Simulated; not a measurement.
7 guesses for GaSb and where they end

These are results of DFT PBE, scalar-relativistic, plane waves, PAW, not measurements. All cells share a 420 eV cutoff and Γ-centred k meshes spaced at most about 0.3 Å⁻¹ (about 0.25 or finer for metals, 2π included). No spin polarisation in the final relaxations.

Each guess was relaxed in cell and atoms at zero pressure, within the symmetry of its start. All energies are static (0 K, no zero-point motion). Coordination counts Sb atoms around Ga (those within 1.25 times the shortest such distance or 1.15 times the sum of covalent radii).

```tsv
guess	made from	start group	V start (Å³/atom)	end group	V end (Å³/atom)	coordination at the end	gap on mesh (eV)	E over the lowest end (meV/atom)
1	a Materials Project cell	Immm	24.1	Immm	24.0	Ga 6	0	199
2	a cell as deposited in COD	F-43m	28.6	F-43m (zinc blende)	30.0	Ga 4	0	0
3	random cell	P-6m2	27.9	P-6m2	48.1	Ga 3	0	473
4	a Materials Project cell	P6_3mc	28.8	P6_3mc (wurtzite)	30.0	Ga 4	0	13
5	random cell	P4mm	27.6	P4/nmm (anti-litharge)	25.8	Ga 4	0	184
6	random cell	Cmm2	24.6	?	?	?	?	?
7	a Materials Project cell	I-4m2	24.1	I-4m2	24.2	Ga 4	0	195
```

Guess 6 as it starts:

```cif
data_structure
_symmetry_space_group_name_H-M 'P 1'
_symmetry_Int_Tables_number 1
_cell_length_a 2.9813
_cell_length_b 2.9813
_cell_length_c 5.7264
_cell_angle_alpha 90.000
_cell_angle_beta 90.000
_cell_angle_gamma 104.586
_cell_volume 49.26
loop_
_atom_site_label
_atom_site_type_symbol
_atom_site_fract_x
_atom_site_fract_y
_atom_site_fract_z
_atom_site_occupancy
Ga1 Ga 0.50000 0.50000 0.76703 1
Sb1 Sb 0.50000 0.50000 0.16964 1
```

Question: Fill in the missing row: what does this guess relax into, and where does it rank?

Answer: It ends in space group Cmmm (No. 65), with a = 4.106 Å, b = 4.353 Å, c = 5.847 Å, 26.1 Å³/atom and no gap. It lies 0.31 eV/atom over the lowest end, above guess 1 and below guess 3. Counting Sb atoms around Ga, this end has Ga 2 and the lowest (guess 2) has Ga 4. This end holds Sb–Sb nets (shortest 2.99 Å); in the lowest (guess 2) the shortest Sb–Sb distance is 4.39 Å.

```cif
data_structure
_symmetry_space_group_name_H-M 'Cmmm'
_symmetry_Int_Tables_number 65
_cell_length_a 4.1058
_cell_length_b 4.3529
_cell_length_c 5.8471
_cell_angle_alpha 90.000
_cell_angle_beta 90.000
_cell_angle_gamma 90.000
_cell_volume 104.50
loop_
_atom_site_label
_atom_site_type_symbol
_atom_site_symmetry_multiplicity
_atom_site_Wyckoff_symbol
_atom_site_fract_x
_atom_site_fract_y
_atom_site_fract_z
_atom_site_occupancy
Ga1 Ga 2 b 0.50000 0.00000 0.00000 1
Sb1 Sb 2 c 0.50000 0.00000 0.50000 1
```

The zero of energy is the elements' standard structures at the same level; no fitted shifts are applied.

Question: Is the lowest end bound against the elements?

Answer: Yes: its formation energy is −0.17 eV/atom. It lies below the elements, which doesn't yet make it stable against other compounds or structures.

The k mesh leaves some 4 meV/atom of noise in the energy of each metallic cell. Weakly bound directions are ill-defined at this level, which has no dispersion term (P4/nmm, P-6m2), and this can change margins and order among such cells. Spin–orbit coupling, which can matter for Sb, is left out. The zero gap of F-43m, P6_3mc may come from the functional, which often closes small gaps. With atoms moved at random, F-43m came back. Other cells relaxed within their symmetry can be saddle points. Some candidate types were left out of the draw beforehand, so a known form may be missing.

Timing: 7 of the runs behind this (PBE cell relaxation; inputs of 2 to 4 atoms) took 64 s to 12 min of wall time each (median 3.2 min), on one thread of Intel Xeon at 2.7 GHz. Launch command: `dft run input.yaml --threads 1 --pin off --max-ram 2560MiB --backend cpu --events-out ev --progress --plain --runs-dir out`. The hosts were shared with other jobs. The program was a development build.
